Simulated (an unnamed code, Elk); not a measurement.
# MgO by two all-electron programs

```
CELL_PARAMETERS angstrom
0.00000 2.13515 2.13515
2.13515 0.00000 2.13515
2.13515 2.13515 0.00000
ATOMIC_POSITIONS crystal
Mg 0.00000 0.00000 0.00000
O 0.50000 0.50000 0.50000
```

Atom numbers follow the list: Mg1, O2.

The cell is a measured one (Crystallography Open Database entry 9006462); the temperature and pressure of the measurement aren't taken into account, and nothing was relaxed. It was measured hot, at 1305 K.

Methods: DFT, PBE, all-electron LAPW, scalar-relativistic (unnamed code); DFT, PBE, all-electron APW+lo, Dirac cores, scalar-relativistic bands (Elk 11.2.3 with local patches).

For LAPW: a Γ-centred 11×11×11 k mesh, Fermi–Dirac smearing of 0.01 eV, basis error target 1 meV/atom, no spin polarisation. Elk uses a Γ-centred 10×10×10 k mesh, Fermi–Dirac smearing of 0.0272 eV, R·Kmax = 8 on the mean sphere radius, lmax = 10; local orbitals for empty d or f shells were added to the species files.

Levels are in eV from the valence-band top of each run, named by the unnamed code's filling and matched by band index.

(1) Give the gap or its absence and band levels at some symmetry points as each program finds them.

(2) How closely do the listed levels (all under 8 eV) agree, and where least?

Answers

(1) Gap: 4.35 eV, direct at Γ.
```
                                         quantity  unnamed    Elk  difference
                                    band gap (eV)   4.348   4.359      +0.011
third level below zero at X (0.500, 0.000, 0.500)  -3.890  -3.887      +0.003
  highest filled level at X (0.500, 0.000, 0.500)  -1.284  -1.283      +0.001
third level below zero at U (0.625, 0.250, 0.625)  -3.324  -3.321      +0.003
  highest filled level at U (0.625, 0.250, 0.625)  -1.083  -1.082      +0.001
```

(2) On average within 1 meV; the largest difference is 3 meV, for the third level below zero at U (0.625, 0.250, 0.625). Mesh, smearing or basis can differ between the runs, so the differences give a measure of numerical error and don't rank the programs.

Wall time with 2 atoms in the input: unnamed code, 8.7 s on one thread (processor not recorded). The unnamed code was a development build.
